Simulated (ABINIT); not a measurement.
Crystal: CdO2.

```
Cd O
1.0
     3.47623    0.00000    0.00000
    -1.73811    3.01050    0.00000
     0.00000    0.00000    4.14808
Cd O
1 2
Direct
  0.00000 0.00000 0.00000
  0.33333 0.66667 0.24422
  0.66667 0.33333 0.75578
```

The cell comes from a database or a generator and needn't be the stable form of this composition.

- Program: ABINIT 10.8.3 (patched build)
- Task: relaxation of cell and atoms
- Functional: r2SCAN
- Potentials or basis: JTH PAW PBE v2.0
- Cutoff: 762 eV
- k mesh: 8 × 8 × 6
- Occupations: fermi-dirac, width 0.05 eV
- Spin: no spin polarisation

At the start: pressure -9.8 GPa; volume 14.47 Å³/atom.

Task: Where does the relaxation end?

Result: Over 9 steps the energy falls by 93.1 meV/atom and the volume is 11.88 Å³/atom (-17.9 %); space group P-3m1 (No. 164, to 0.05 Å).

Step by step:
| step | energy change (eV) | largest force (eV/Å) | pressure (GPa) | volume (Å³) |
| --- | --- | --- | --- | --- |
| 1 | 0.0000 | 0.2612 | -9.85 | 43.41 |
| 2 | -0.0717 | 0.0952 | -7.60 | 42.12 |
| 3 | -0.1852 | 0.3950 | 2.19 | 37.38 |
| 4 | -0.2177 | 0.2573 | 1.44 | 36.87 |
| 5 | -0.2458 | 0.4063 | 1.62 | 34.76 |
| 6 | -0.2714 | 0.1007 | -1.69 | 36.34 |
| 7 | -0.2775 | 0.0152 | -0.26 | 35.86 |
| 8 | -0.2792 | 0.0064 | 0.08 | 35.60 |
| 9 | -0.2792 | 0.0005 | -0.01 | 35.64 |

Final structure:
```
Cd O
1.0
     3.37666    0.00000    0.00000
    -1.68833    2.92427    0.00000
     0.00000    0.00000    3.60892
Cd O
1 2
Cartesian
  0.0000 0.0000 0.0000
  0.0000 1.9495 1.0061
  1.6883 0.9748 2.6028
```

Caveat: the volume moved by over 15 %; the PAW data sets were made with another functional, which shifts forces and pressure a little.

Run time: the r2SCAN cell relaxation behind this (3 atoms in its input) needed 8.5 min of wall time on 4 MPI ranks of Arm Neoverse V2. Command: `mpirun --bind-to none -np 4 abinit run.abi > log 2>&1`. The host was shared, so the time is rough.
